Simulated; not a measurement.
Hf:

```
Hf
1.0
     0.00000    2.22000    2.22000
     2.22000    0.00000    2.22000
     2.22000    2.22000    0.00000
Hf
1
Direct
  0.00000 0.00000 0.00000
```

This isn't the form of Hf at room conditions, which is hcp.

- Program: an electronic-structure code
- Task: relaxation of cell and atoms
- Functional: RPBE
- Dispersion: D3(BJ)
- Potentials or basis: built-in PAW
- Cutoff: 420 eV (not typed: the program's choice for these potentials)
- k mesh: 10 × 10 × 10
- Occupations: fermi-dirac, width 0.05 eV
- Spin: no spin polarisation

At the start: volume 21.88 Å³/atom.

How do energy, volume and symmetry change on relaxing?

It ends after 7 steps and the volume is 17.99 Å³/atom (-17.8 %); space group Fm-3m (No. 225, to 0.05 Å).

The path:
```
step  energy change (eV)  largest force (eV/Å)  volume (Å³)
   1              0.0000                0.0000        21.88
   2             -0.2925                0.0000        18.84
   3             -0.3097                0.0000        17.83
   4             -0.3102                0.0000        17.99
   5             -0.3092                0.0000        17.99
   6             -0.3092                0.0000        17.99
   7             -0.3092                0.0000        17.99
```

Final structure:
```xyz
1
Lattice="0.0000 2.0795 2.0795 2.0795 0.0000 2.0795 2.0795 2.0795 0.0000" Properties=species:S:1:pos:R:3 pbc="T T T"
Hf    0.0000    0.0000    0.0000
```

Caveat: the volume moved by over 15 %; the plane-wave basis is chosen anew once the cell has moved, so the energies of steps on either side of that aren't comparable; the volume moved by -18 % from the deposited cell, more than functionals usually miss; pairwise dispersion overbinds metals, which lowers pressure and volume; the PAW data sets come from PBE, with cores solved anew for the run's functional, which leaves a small shift of forces and pressure.

The RPBE+D3(BJ) cell relaxation behind this took 5.1 s of wall time on 2 threads of Arm Neoverse V1, with a peak memory of 0.3 GiB. The command was `dft run input.yaml --threads 2 --pin off --max-ram 5632MiB --backend cpu --events-out ev --progress --plain --runs-dir out`. The host was shared with other jobs. The program was a development build.
